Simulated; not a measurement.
# CrB2W (Amm2): equation of state

How stiff is CrB2W in PBEsol, and what volume does it want? The cell is scaled to several volumes.

All numbers are computed with an electronic-structure code; they aren't measurements. Logs are shortened: lines on timing, memory, paths and dates and some standing lists are left out, and cuts for length are marked.

## 1. Starting point

The structure is orthorhombic, space group Amm2 (No. 38). Conventional cell: a = 3.001 Å, b = 3.058 Å, c = 8.166 Å, α = 90.00°, β = 90.00°, γ = 90.00°. W (site symmetry mm2) is surrounded by 7 B at 2.27 to 2.33 Å. Cr (site symmetry mm2) has 7 B at 2.23 to 2.46 Å as nearest neighbours. B (site symmetry mm2) is surrounded by 2 B at 1.81 Å. B (site symmetry mm2) has 2 B at 1.81 Å as nearest neighbours.

The cell comes from a database or a generator and needn't be the stable form of this composition.

## 2. Equation of state, PBEsol, collinear spin, ferromagnetic start

Potentials or basis: all-electron LAPW, scalar-relativistic.

This step only gathers the single runs of the series.

Results:

```yaml
Equilibrium_volume: 9.27 Å³/atom
Bulk_modulus_at_fixed_shape_and_positions: 340 GPa
Pressure_derivative_of_the_bulk_modulus: 4.1
```

Energy against volume, from the lowest point:
```csv
volume (Å³/atom),energy (meV/atom)
8.807,25.76
8.994,8.19
9.182,0.00
9.369,0.25
9.556,8.13
9.744,22.87
9.931,43.82
```

Caveat: the cell was scaled at fixed shape and fractional positions, which overstates the stiffness of a crystal with free parameters, most of all of layers and chains; the starting moments weren't kept. Spin-orbit coupling is left out, which matters for the levels of W.

Time and hardware: the PBEsol equation of state behind this (4 atoms in its input) needed 9.3 min of wall time on 4 threads of Arm Neoverse V2. The host was shared, and the program was a development build.
